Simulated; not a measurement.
# SnS (Fm-3m): further runs, part 2 of 2

**3. Single point, HSE06, 22.93 Å³/atom (volume scaled by 0.94)**

Input file input:

```
crystal:
  lattice:
    - [0.0, 2.8407997153, 2.8407997153]
    - [2.8407997153, 0.0, 2.8407997153]
    - [2.8407997153, 2.8407997153, 0.0]
  atoms:
    - { symbol: Sn, position: [0.5, 0.5, 0.5] }
    - { symbol: S, position: [0.0, 0.0, 0.0] }
hamiltonian:
  xc: hse06
  pseudopotentials: { kind: paw }
kpoints:
  mp_grid: { grid: [6, 6, 6] }
scf:
  occupations: { method: fermi_dirac, width: 0.05 }
output:
  forces: true
  stress: true
  eigenvalues: true
```

Potentials or basis: built-in PAW.

Output:

```text
Warning: output.stress: scf.convergence.dr2_threshold = 1e-7 eV (the SCF's general default) is looser than the 2e-10 eV advised for a printed stress (1e-10 eV for each atom of the cell: 2). What an SCF threshold leaves in a stress goes as its square root, and in the free energy as the threshold itself, and one threshold admits the most on a small cell: of the crystals measured, under no hybrid functional and no lock of the moments, on runs that ended without the residual-converged pass, on stresses that held no estimate of that error, the worst erred by over 100 MPa in a component at 1e-7 eV an atom and by under 5 at 1e-10. Set scf.convergence.dr2_threshold to 2e-10 eV or tighter. The threshold is an SCF's pass mark: one that does not reach it within its budget of iterations ends unconverged, or closes short of it on a stop that the run arms, and scf.convergence.dr2_threshold's page says what that costs each kind of run
Warning: output.stress: scf.exx.energy_threshold = 1e-6 eV is looser than the 2e-8 eV advised for a stress under a hybrid functional (1e-8 eV for each atom of the cell: 2). Every SCF of the exchange loop can meet its threshold on dr2 while the loop round them stops early: no threshold on dr2 bounds what that leaves in the stress. Set scf.exx.energy_threshold to 2e-8 eV or tighter. The threshold is the loop's pass mark: a loop that does not reach it within its budget of cycles ends unconverged, and scf.exx.energy_threshold's page has the law
GPUs: using 1 of 1 available (devices: 1).
Engine: dft, x86_64-unknown-linux-gnu
Pseudopotentials: kind: paw
[... 98 lines left out ...]
  max |Σ_I F_I| component: 3.51e-27 eV/Å
--- Stress (GPa, compression-positive) ---
        3.816087       0.000000       0.000000
       -0.000000       3.816087      -0.000000
        0.000000      -0.000000       3.816087
  P = ⅓ Tr σ = 3.8161 GPa (38.161 kbar)
--- Band table (eV; the first three rows and the last of 16) ---
  k-point 0: bands = ["-14.5156", "-14.5156", "-14.5082", "-14.5082", "-14.5082", "-6.8460", "4.4346", "6.0837", "6.0837", "6.0837", "15.2793", "15.2793", "15.2793", "15.8293"]
  k-point 1: bands = ["-14.5192", "-14.5192", "-14.5073", "-14.5028", "-14.5028", "-6.5805", "2.7317", "6.1229", "6.1229", "7.5393", "13.3071", "13.5893", "13.5893", "16.2025"]
  k-point 2: bands = ["-14.5276", "-14.5276", "-14.5058", "-14.4905", "-14.4905", "-5.9222", "0.6933", "6.2415", "6.2415", "8.9425", "11.4191", "11.8479", "11.8479", "17.0899"]
  k-point 15: bands = ["-14.5636", "-14.5107", "-14.5103", "-14.4867", "-14.4745", "-4.9942", "1.6827", "2.6655", "3.7434", "7.0839", "12.8887", "13.6439", "15.3530", "16.9668"]
```

Wall time 13 s (1 × NVIDIA H100 80GB HBM3 with 2 threads of AMD EPYC 7R13 (Zen 3), shared host); peak memory 2 GiB.

Results:

```
Free energy            : -6931.5570 eV
Pressure               : 3.8 GPa
Band gap on the k mesh : 0.83 eV, direct
```

Caveat: spin-orbit coupling is left out, which moves the levels of the heavy elements; the PAW data sets come from PBE, with cores solved anew for the run's functional, which leaves a small shift of forces and pressure; the thresholds are loose for stress.

**4. Single point, HSE06, 23.41 Å³/atom (volume scaled by 0.96)**

input: that of step 3 with these lines changed.

```diff
@@ -2,5 +2,5 @@
   lattice:
-    - [0.0, 2.8407997153, 2.8407997153]
-    - [2.8407997153, 0.0, 2.8407997153]
-    - [2.8407997153, 2.8407997153, 0.0]
+    - [0.0, 2.8608060062, 2.8608060062]
+    - [2.8608060062, 0.0, 2.8608060062]
+    - [2.8608060062, 2.8608060062, 0.0]
   atoms:
```

Run time: 17 s. Hardware: 1 × NVIDIA H100 80GB HBM3 with 2 threads of AMD EPYC 7R13 (Zen 3), shared host; peak memory 2 GiB.

Results (log left out):

* Free energy: -6931.5757 eV
* Pressure: 2.3 GPa
* Band gap on the k mesh: 0.70 eV, direct

Caveat: spin-orbit coupling is left out, which moves the levels of the heavy elements; the PAW data sets come from PBE, with cores solved anew for the run's functional, which leaves a small shift of forces and pressure; the thresholds are loose for stress.

**5. Single point, HSE06, 23.90 Å³/atom (volume scaled by 0.98)**

input: that of step 4 with these lines changed.

```diff
@@ -2,5 +2,5 @@
   lattice:
-    - [0.0, 2.8608060062, 2.8608060062]
-    - [2.8608060062, 0.0, 2.8608060062]
-    - [2.8608060062, 2.8608060062, 0.0]
+    - [0.0, 2.8805363263, 2.8805363263]
+    - [2.8805363263, 0.0, 2.8805363263]
+    - [2.8805363263, 2.8805363263, 0.0]
   atoms:
@@ -19 +19,5 @@
   eigenvalues: true
+  write_density: true
+  write_potential: true
+  elf: true
+  volumetric_format: npy
```

Run time: 15 s. Hardware: 1 × NVIDIA H100 80GB HBM3 with 2 threads of AMD EPYC 7R13 (Zen 3), shared host; peak memory 2 GiB.

The run converged. Its results:

```
Free energy            : -6931.5857 eV
Pressure               : 1.0 GPa
Band gap on the k mesh : 0.57 eV, direct
```

Caveat: spin-orbit coupling is left out, which moves the levels of the heavy elements; the PAW data sets come from PBE, with cores solved anew for the run's functional, which leaves a small shift of forces and pressure; the thresholds are loose for stress.

**6. Single point, HSE06, 24.39 Å³/atom**

Input file input:

```
crystal:
  lattice:
    - [0.0, 2.9, 2.9]
    - [2.9, 0.0, 2.9]
    - [2.9, 2.9, 0.0]
  atoms:
    - { symbol: Sn, position: [0.5, 0.5, 0.5] }
    - { symbol: S, position: [0.0, 0.0, 0.0] }
hamiltonian:
  xc: hse06
  pseudopotentials: { kind: paw }
kpoints:
  mp_grid: { grid: [6, 6, 6] }
scf:
  occupations: { method: fermi_dirac, width: 0.05 }
output:
  forces: true
  stress: true
  eigenvalues: true
```

Potentials or basis: built-in PAW.

Run time: 16 s. Hardware: 1 × NVIDIA H100 80GB HBM3 with 2 threads of AMD EPYC 7R13 (Zen 3), shared host; peak memory 2 GiB.

Results (log left out):

```
Free energy            : -6931.5879 eV
Pressure               : -0.2 GPa
Band gap on the k mesh : 0.44 eV, direct
```

Caveat: spin-orbit coupling is left out, which moves the levels of the heavy elements; the PAW data sets come from PBE, with cores solved anew for the run's functional, which leaves a small shift of forces and pressure; the thresholds are loose for stress.

**7. Single point, HSE06, 24.88 Å³/atom (volume scaled by 1.02)**

input: that of step 6 with these lines changed.

```diff
@@ -2,5 +2,5 @@
   lattice:
-    - [0.0, 2.9, 2.9]
-    - [2.9, 0.0, 2.9]
-    - [2.9, 2.9, 0.0]
+    - [0.0, 2.9192058577, 2.9192058577]
+    - [2.9192058577, 0.0, 2.9192058577]
+    - [2.9192058577, 2.9192058577, 0.0]
   atoms:
```

Wall time 14 s (1 × NVIDIA H100 80GB HBM3 with 2 threads of AMD EPYC 7R13 (Zen 3), shared host); peak memory 2.2 GiB.

It converged, with:

```
Free energy            : -6931.5832 eV
Pressure               : -1.3 GPa
Band gap on the k mesh : 0.33 eV, direct
```

Caveat: spin-orbit coupling is left out, which moves the levels of the heavy elements; the PAW data sets come from PBE, with cores solved anew for the run's functional, which leaves a small shift of forces and pressure; the thresholds are loose for stress.

**8. Single point, HSE06, 25.36 Å³/atom (volume scaled by 1.04)**

input: that of step 7 with these lines changed.

```diff
@@ -2,5 +2,5 @@
   lattice:
-    - [0.0, 2.9192058577, 2.9192058577]
-    - [2.9192058577, 0.0, 2.9192058577]
-    - [2.9192058577, 2.9192058577, 0.0]
+    - [0.0, 2.9381622711, 2.9381622711]
+    - [2.9381622711, 0.0, 2.9381622711]
+    - [2.9381622711, 2.9381622711, 0.0]
   atoms:
```

Run time: 26 s. Hardware: 1 × NVIDIA H100 80GB HBM3 with 2 threads of AMD EPYC 7R13 (Zen 3), shared host; peak memory 2.2 GiB.

The run converged. Its results:

| Property | Result |
| --- | --- |
| Free energy | -6931.5722 eV |
| Pressure | -2.3 GPa |
| Band gap on the k mesh | 0.22 eV, direct |

Caveat: spin-orbit coupling is left out, which moves the levels of the heavy elements; the PAW data sets come from PBE, with cores solved anew for the run's functional, which leaves a small shift of forces and pressure; the thresholds are loose for stress.

**9. Single point, HSE06, 25.85 Å³/atom (volume scaled by 1.06)**

input: that of step 8 with these lines changed.

```diff
@@ -2,5 +2,5 @@
   lattice:
-    - [0.0, 2.9381622711, 2.9381622711]
-    - [2.9381622711, 0.0, 2.9381622711]
-    - [2.9381622711, 2.9381622711, 0.0]
+    - [0.0, 2.956877185, 2.956877185]
+    - [2.956877185, 0.0, 2.956877185]
+    - [2.956877185, 2.956877185, 0.0]
   atoms:
```

Potentials or basis: built-in PAW.

Wall time 43 s (1 × NVIDIA H100 80GB HBM3 with 2 threads of AMD EPYC 7R13 (Zen 3), shared host); peak memory 2.2 GiB.

Results (log left out):

```yaml
Free_energy: -6931.5559 eV
Pressure: -3.1 GPa
Band_gap_on_the_k_mesh: 0.11 eV, direct
```

Caveat: spin-orbit coupling is left out, which moves the levels of the heavy elements; the PAW data sets come from PBE, with cores solved anew for the run's functional, which leaves a small shift of forces and pressure; the thresholds are loose for stress.

**10. Equation of state, HSE06**

No new run: the results of the series are fitted here.

What came out:

```
Equilibrium volume                      : 24.29 Å³/atom
Bulk modulus                            : 58 GPa
Pressure derivative of the bulk modulus : 4.7 (rough: it moves with the points fitted)
```

Energy against volume, from the lowest point:
| volume (Å³/atom) | energy (meV/atom) |
| --- | --- |
| 22.926 | 15.46 |
| 23.413 | 6.14 |
| 23.901 | 1.13 |
| 24.389 | 0.00 |
| 24.877 | 2.38 |
| 25.365 | 7.86 |
| 25.852 | 16.04 |

Caveat: the PAW data sets were made with another functional, which shifts forces and pressure a little.
